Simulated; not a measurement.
# Hf6F: further runs

Runs on Hf6F. Level: PBE. Tasks: single point.

Program: an electronic-structure code. These are calculated values, not measurements. Logs are shortened: lines on timing, memory, paths and dates and some standing lists are left out, and cuts for length are marked.

### 1 The cell of the first run

The cell holds a slab with vacuum, 14 atoms: a = 6.253 Å, b = 6.253 Å, c = 23.105 Å, α = 90.00°, β = 90.00°, γ = 109.47°.

### 2 Single point, PBE

Input file input.yaml:

```yaml
crystal:
  lattice:
    - [6.2527034153, 0.0, 0.0]
    - [-2.0842344718, 5.8951053143, 0.0]
    - [0.0, 0.0, 23.1053109602]
  atoms:
    - { symbol: Hf, position: [0.25, 0.25, 0.3462407415] }
    - { symbol: Hf, position: [0.25, 0.75, 0.3462407415] }
    - { symbol: Hf, position: [0.75, 0.25, 0.3462407415] }
    - { symbol: Hf, position: [0.75, 0.75, 0.3462407415] }
    - { symbol: Hf, position: [0.5, 0.5, 0.4567199073] }
    - { symbol: Hf, position: [0.5, 0.0, 0.4567199073] }
    - { symbol: Hf, position: [0.0, 0.5, 0.4567199073] }
    - { symbol: Hf, position: [0.0, 0.0, 0.4567199073] }
    - { symbol: Hf, position: [0.75, 0.75, 0.5671990731] }
    - { symbol: Hf, position: [0.75, 0.25, 0.5671990731] }
    - { symbol: Hf, position: [0.25, 0.75, 0.5671990731] }
    - { symbol: Hf, position: [0.25, 0.25, 0.5671990731] }
    - { symbol: F, position: [0.439744599, 0.1746369183, 0.6892489345] }
    - { symbol: F, position: [0.25, 0.25, 0.6892489345] }
hamiltonian:
  xc: pbe
  pseudopotentials: { kind: paw }
kpoints:
  mp_grid: { grid: [5, 5, 1] }
scf:
  occupations: { method: fermi_dirac, width: 0.05 }
output:
  forces: true
  eigenvalues: true
efield:
  axis: 3
  dipole_correction: true
  ramp_width: 0.04
```

Potentials or basis: built-in PAW.

Started as:

```bash
dft run input.yaml --threads 4 --pin off --max-ram 11264MiB --backend cpu --events-out ev --progress --plain --runs-dir out
```

What it wrote:

```text
Warning: RAYON_NUM_THREADS=4 ignored (pool sized by the plan → 4); use --threads N
Engine: dft, aarch64-unknown-linux-gnu
Pseudopotentials: kind: paw
Pseudopotential: Hf, paw, valence charge 26, recommended cutoff 420 eV (normal), Hf.paw
Pseudopotential: F, paw, valence charge 7, recommended cutoff 420 eV (normal), F.paw
Functional definition: PBE
  parameter kappa = 0.804
  parameter beta = 0.06672455060314922
  exchange = pbe_x(kappa = kappa, mu = beta*pi^2/3)
  correlation = pbe_c(beta = beta)
Crystal: 14 atoms, lattice volume = 851.670 Å³
Basis set: ecut = 420 eV, 16625 PW (Γ), exchange–correlation on 90×90×320 points (8 copies of the dense FFT grid, shifted against one another)
[... 60 lines left out ...]
  atom   4  Hf     0.00079617     0.00074258     0.67412494
  atom   5  Hf     0.00179576     0.04396348    -0.04714389
  atom   6  Hf    -0.01097241    -0.01268098     0.01850998
  atom   7  Hf     0.02572247    -0.01132389     0.00483212
  atom   8  Hf    -0.02956705    -0.02427649    -0.02767182
  atom   9  Hf     0.04509877     0.02291060    -0.79664629
  atom  10  Hf     0.05557623     0.01127707    -0.51660740
  atom  11  Hf    -0.01707370    -0.10512073    -0.66976962
  atom  12  Hf    -0.11350066     0.07441532     0.27396851
  atom  13  F      6.85647180    -2.28931237    -0.20395614
  atom  14  F     -6.81150092     2.29013426    -0.69678188
  max |Σ_I F_I| component: 1.44e-5 eV/Å
--- Band table (eV; the first three rows and the last of 13) ---
  k-point 0: bands = ["-58.8316", "-58.7935", "-58.7873", "-58.7608", "-58.7483", "-58.7215", "-58.7203", "-58.7000", "-58.2383", "-58.2128", "-58.2106", "-58.1905", "-27.6929", "-27.6688", "-27.6493", "-27.6259", "-27.6216", "-27.6039", "-27.6019", "-27.5576", "-27.5527", "-27.5049", "-27.4970", "-27.4626", "-27.4434", "-27.4428", "-27.3994", "-27.3954", "-27.2246", "-27.1820", "-27.1772", "-27.1661", "-27.1563", "-27.1149", "-27.1143", "-27.0856", "-27.0841", "-27.0786", "-27.0344", "-26.9004", "-26.8240", "-26.7989", "-26.7937", "-26.7603", "-26.6596", "-26.6449", "-26.6431", "-26.6045", "-24.5302", "-18.4849", "-8.8404", "-8.8369", "-8.8329", "-8.8214", "-8.8148", "-8.8102", "-8.8063", "-8.8059", "-8.7991", "-8.7983", "-8.7949", "-8.7909", "-8.7890", "-8.7879", "-8.7801", "-8.7767", "-8.7741", "-8.7684", "-8.7673", "-8.7663", "-8.7523", "-8.7503", "-8.7474", "-8.7458", "-8.7457", "-8.7436", "-8.7404", "-8.7373", "-8.7356", "-8.7352", "-8.7343", "-8.7326", "-8.7283", "-8.7270", "-8.7227", "-8.7225", "-8.7198", "-8.7186", "-8.7166", "-8.7103", "-8.7096", "-8.7078", "-8.7048", "-8.7028", "-8.7024", "-8.7022", "-8.7004", "-8.6962", "-8.6961", "-8.6928", "-8.6910", "-8.6872", "-8.6705", "-8.6699", "-8.6634", "-8.6542", "-8.2368", "-8.2337", "-8.2248", "-8.2245", "-8.2173", "-8.2159", "-8.2156", "-8.2115", "-8.2100", "-8.2088", "-8.2070", "-8.2023", "-8.1832", "-8.1832", "-8.1827", "-8.1824", "-8.1813", "-8.1805", "-8.1792", "-8.1790", "-8.1775", "-8.1771", "-8.1763", "-8.1761", "-8.1743", "-8.1742", "-8.1728", "-8.1690", "-6.0254", "-3.9844", "-3.6794", "-2.8931", "-1.5811", "-0.5105", "-0.2796", "-0.2215", "0.5002", "0.5047", "0.6026", "0.6106", "0.6747", "1.0954", "1.1056", "1.2936", "1.4234", "1.4440", "2.5417", "2.7411", "2.7460", "2.9038", "2.9096", "3.0393", "3.0425", "3.0745", "3.4194", "3.4772", "3.4975", "3.5162", "3.5258", "3.5613", "3.7913", "3.8361", "3.9536", "4.1519", "4.3391", "4.3894", "4.4190", "4.5670", "4.6593", "5.0905", "5.2382", "5.3654", "5.3725", "5.9994", "6.0953", "6.2695", "6.6369", "6.7657", "6.8342", "6.8654", "6.9551", "6.9581", "6.9645", "7.0655", "7.0665", "7.1555", "7.2206", "7.3154", "7.3878", "7.4187"]
  k-point 1: bands = ["-58.8301", "-58.7943", "-58.7866", "-58.7622", "-58.7458", "-58.7239", "-58.7185", "-58.7019", "-58.2358", "-58.2147", "-58.2093", "-58.1925", "-27.6747", "-27.6411", "-27.6183", "-27.6140", "-27.5964", "-27.5933", "-27.5646", "-27.5510", "-27.5451", "-27.5010", "-27.5003", "-27.4606", "-27.4508", "-27.4403", "-27.4005", "-27.3968", "-27.2529", "-27.2078", "-27.1873", "-27.1733", "-27.1585", "-27.1554", "-27.1127", "-27.1025", "-27.0773", "-27.0577", "-27.0468", "-26.8946", "-26.8181", "-26.7986", "-26.7924", "-26.7640", "-26.6905", "-26.6818", "-26.6431", "-26.6232", "-24.5302", "-18.4850", "-8.8397", "-8.8365", "-8.8314", "-8.8199", "-8.8143", "-8.8101", "-8.8061", "-8.8050", "-8.7992", "-8.7983", "-8.7938", "-8.7910", "-8.7884", "-8.7868", "-8.7796", "-8.7766", "-8.7754", "-8.7686", "-8.7681", "-8.7670", "-8.7517", "-8.7501", "-8.7480", "-8.7475", "-8.7442", "-8.7421", "-8.7392", "-8.7369", "-8.7358", "-8.7339", "-8.7325", "-8.7323", "-8.7302", "-8.7262", "-8.7231", "-8.7213", "-8.7183", "-8.7172", "-8.7154", "-8.7108", "-8.7102", "-8.7096", "-8.7057", "-8.7055", "-8.7037", "-8.7032", "-8.7003", "-8.6973", "-8.6964", "-8.6942", "-8.6918", "-8.6892", "-8.6722", "-8.6717", "-8.6654", "-8.6581", "-8.2346", "-8.2306", "-8.2250", "-8.2209", "-8.2156", "-8.2144", "-8.2140", "-8.2117", "-8.2084", "-8.2073", "-8.2058", "-8.2015", "-8.1855", "-8.1854", "-8.1839", "-8.1837", "-8.1814", "-8.1805", "-8.1804", "-8.1802", "-8.1799", "-8.1783", "-8.1774", "-8.1771", "-8.1754", "-8.1753", "-8.1738", "-8.1728", "-6.0250", "-3.9782", "-3.6822", "-2.6450", "-1.3361", "-0.5073", "-0.2759", "-0.0033", "0.0383", "0.5099", "0.6599", "0.7986", "0.8376", "1.3054", "1.4011", "1.4620", "1.4802", "1.6952", "2.5616", "2.7370", "2.8392", "3.0250", "3.0451", "3.0499", "3.0714", "3.0865", "3.3249", "3.3999", "3.4239", "3.4424", "3.5243", "3.5466", "3.6432", "3.7135", "3.7740", "3.8995", "3.9593", "4.0689", "4.3554", "4.4436", "4.6564", "4.7129", "4.8534", "5.3927", "5.4223", "5.5971", "6.0756", "6.2054", "6.4582", "6.5808", "6.6307", "6.7387", "6.8938", "6.9307", "6.9666", "7.0563", "7.0969", "7.1456", "7.2522", "7.3026", "7.3271", "7.3777"]
  k-point 2: bands = ["-58.8274", "-58.7964", "-58.7843", "-58.7651", "-58.7393", "-58.7305", "-58.7136", "-58.7068", "-58.2292", "-58.2211", "-58.2042", "-58.1978", "-27.6493", "-27.6054", "-27.5937", "-27.5722", "-27.5689", "-27.5626", "-27.5286", "-27.5123", "-27.5052", "-27.4910", "-27.4640", "-27.4368", "-27.4338", "-27.4299", "-27.4000", "-27.3597", "-27.3548", "-27.3048", "-27.2926", "-27.2590", "-27.1723", "-27.1293", "-27.1037", "-27.1031", "-27.0874", "-27.0768", "-26.9419", "-26.8599", "-26.8083", "-26.8022", "-26.8010", "-26.7852", "-26.7743", "-26.7735", "-26.6405", "-26.6355", "-24.5302", "-18.4850", "-8.8387", "-8.8360", "-8.8283", "-8.8169", "-8.8130", "-8.8103", "-8.8073", "-8.8033", "-8.8003", "-8.7981", "-8.7920", "-8.7910", "-8.7870", "-8.7835", "-8.7792", "-8.7789", "-8.7751", "-8.7694", "-8.7692", "-8.7687", "-8.7523", "-8.7504", "-8.7497", "-8.7477", "-8.7414", "-8.7409", "-8.7371", "-8.7367", "-8.7350", "-8.7336", "-8.7333", "-8.7284", "-8.7264", "-8.7257", "-8.7243", "-8.7191", "-8.7179", "-8.7139", "-8.7128", "-8.7126", "-8.7115", "-8.7114", "-8.7095", "-8.7081", "-8.7057", "-8.7040", "-8.7010", "-8.6997", "-8.6992", "-8.6967", "-8.6940", "-8.6918", "-8.6733", "-8.6728", "-8.6697", "-8.6666", "-8.2300", "-8.2266", "-8.2228", "-8.2157", "-8.2142", "-8.2129", "-8.2102", "-8.2075", "-8.2051", "-8.2030", "-8.2021", "-8.1995", "-8.1937", "-8.1917", "-8.1891", "-8.1881", "-8.1853", "-8.1845", "-8.1827", "-8.1813", "-8.1796", "-8.1792", "-8.1785", "-8.1784", "-8.1777", "-8.1768", "-8.1760", "-8.1751", "-6.0242", "-3.9702", "-3.6863", "-1.9507", "-0.9740", "-0.6934", "-0.4999", "-0.2667", "0.0726", "0.7101", "0.9991", "1.0524", "1.3298", "1.3678", "1.6334", "1.8832", "1.9819", "2.2718", "2.5293", "2.6962", "2.7458", "2.8614", "2.8899", "2.9706", "3.0296", "3.0856", "3.2302", "3.3067", "3.3471", "3.3718", "3.4193", "3.4546", "3.4931", "3.6040", "3.6386", "3.6604", "3.7742", "3.9318", "4.0330", "4.0683", "4.1756", "4.4844", "5.0960", "5.1454", "5.2216", "5.5058", "5.5589", "5.7277", "5.9522", "6.0838", "6.6210", "6.6518", "6.6845", "6.7630", "6.7693", "6.8008", "6.8702", "6.9615", "7.0232", "7.0565", "7.1803", "7.3402"]
  k-point 12: bands = ["-58.8266", "-58.7920", "-58.7883", "-58.7663", "-58.7384", "-58.7260", "-58.7171", "-58.7087", "-58.2280", "-58.2174", "-58.2069", "-58.2000", "-27.6135", "-27.5972", "-27.5655", "-27.5562", "-27.5454", "-27.5394", "-27.5240", "-27.5206", "-27.5104", "-27.4846", "-27.4598", "-27.4462", "-27.4329", "-27.4228", "-27.3951", "-27.3456", "-27.3364", "-27.3114", "-27.2748", "-27.2644", "-27.2183", "-27.1700", "-27.1583", "-27.1272", "-27.0693", "-27.0446", "-26.9480", "-26.8415", "-26.8076", "-26.7997", "-26.7910", "-26.7900", "-26.7880", "-26.7739", "-26.6938", "-26.6692", "-24.5301", "-18.4854", "-8.8377", "-8.8345", "-8.8289", "-8.8172", "-8.8107", "-8.8085", "-8.8055", "-8.8048", "-8.8019", "-8.7952", "-8.7944", "-8.7904", "-8.7868", "-8.7833", "-8.7795", "-8.7759", "-8.7754", "-8.7720", "-8.7704", "-8.7694", "-8.7530", "-8.7494", "-8.7478", "-8.7463", "-8.7414", "-8.7403", "-8.7393", "-8.7347", "-8.7341", "-8.7323", "-8.7322", "-8.7311", "-8.7281", "-8.7238", "-8.7222", "-8.7192", "-8.7176", "-8.7171", "-8.7150", "-8.7137", "-8.7111", "-8.7099", "-8.7095", "-8.7068", "-8.7055", "-8.7036", "-8.7028", "-8.6986", "-8.6969", "-8.6962", "-8.6951", "-8.6926", "-8.6783", "-8.6776", "-8.6719", "-8.6684", "-8.2270", "-8.2228", "-8.2216", "-8.2138", "-8.2119", "-8.2087", "-8.2078", "-8.2070", "-8.2068", "-8.2022", "-8.2017", "-8.1998", "-8.1935", "-8.1924", "-8.1919", "-8.1885", "-8.1881", "-8.1865", "-8.1848", "-8.1844", "-8.1833", "-8.1830", "-8.1808", "-8.1798", "-8.1770", "-8.1755", "-8.1755", "-8.1741", "-6.0170", "-3.9671", "-3.6824", "-2.0121", "-0.7559", "-0.4952", "-0.4215", "-0.2685", "0.2567", "0.5125", "0.6530", "1.1112", "1.2209", "1.4481", "1.6370", "1.7863", "2.0355", "2.1227", "2.5923", "2.7130", "2.8222", "2.9371", "2.9521", "3.1538", "3.2122", "3.2565", "3.2764", "3.3120", "3.4011", "3.4333", "3.5878", "3.6583", "3.7089", "3.7981", "3.8235", "3.8759", "3.9141", "3.9594", "4.0494", "4.1718", "4.3115", "4.7256", "5.1180", "5.1264", "5.2551", "5.3839", "5.5509", "5.7393", "5.7445", "5.7781", "5.8570", "6.0596", "6.1505", "6.3943", "6.6952", "6.8424", "6.8568", "6.8997", "6.9191", "7.1439", "7.4231", "7.5776"]
```

Wall time 85 s (4 threads of Arm Neoverse V2, shared host); peak memory 3.7 GiB.

What came out:

```
Free energy                     : -190258.0004 eV
Largest force                   : 7.231 eV/Å
Band gap on the k mesh          : none (metal or under the smearing width)
Work function of the upper face : 5.15 eV
Work function of the lower face : 4.21 eV
Dipole across the slab          : -0.191 e·Å
```

Forces in eV/Å, atoms in the order of the input:
```
Hf   0.002  0.001  0.700
Hf  -0.003 -0.001  0.639
Hf  -0.002 -0.001  0.648
Hf   0.001  0.001  0.674
Hf   0.002  0.044 -0.047
Hf  -0.011 -0.013  0.019
Hf   0.026 -0.011  0.005
Hf  -0.030 -0.024 -0.028
Hf   0.045  0.023 -0.797
Hf   0.056  0.011 -0.517
Hf  -0.017 -0.105 -0.670
Hf  -0.114  0.074  0.274
F    6.856 -2.289 -0.204
F   -6.812  2.290 -0.697
```

The run has no spin-orbit coupling, so splittings on Hf are missing.

(Continued in part 2 of 2.)
